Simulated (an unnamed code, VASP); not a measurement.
**TiH2: VASP beside the unnamed code**

```xyz
3
Lattice="-1.5965 1.5965 2.1335 1.5965 -1.5965 2.1335 1.5965 1.5965 -2.1335" Properties=species:S:1:pos:R:3 pbc="T T T"
Ti    0.0000    0.0000    0.0000
H     1.5965    0.0000    1.0668
H     0.0000    1.5965    1.0668
```

Alike in both runs: task single point; functional PBE; k mesh 12 × 12 × 12; occupations gaussian, width 0.02 eV; no spin polarisation.

|  | VASP | unnamed code |
| --- | --- | --- |
| version | VASP 6.6.1 | unnamed code |
| potentials or method | VASP PAW PBE potentials, release 64 (Ti_sv, H) | unnamed-code PAW |
| plane-wave cutoff (eV) | 520 | 420 |
| valence electrons in the cell | 14 | 14 |

```csv
,VASP,unnamed code,unnamed code less VASP
gap on the k mesh at the Fermi level (eV),none,none,-
pressure (GPa),-1.1,-1.1,+0.05
largest component of the traceless stress (GPa),0.35,0.35,-0.006
```

A gap of «none» marks a metal or a gap that the smearing closes.

Cost of the runs:

- unnamed code: 2.5 s of wall time on 1 thread of an Intel Xeon at 2.3 GHz, started by `dft run input.yaml --threads 1 --pin off --max-ram 3584MiB --backend cpu --events-out ev --progress --plain --runs-dir out`.

Each time is that of a single run on a shared host, so it is rough. A run may also have computed things that aren't shown. The unnamed code was a development build.
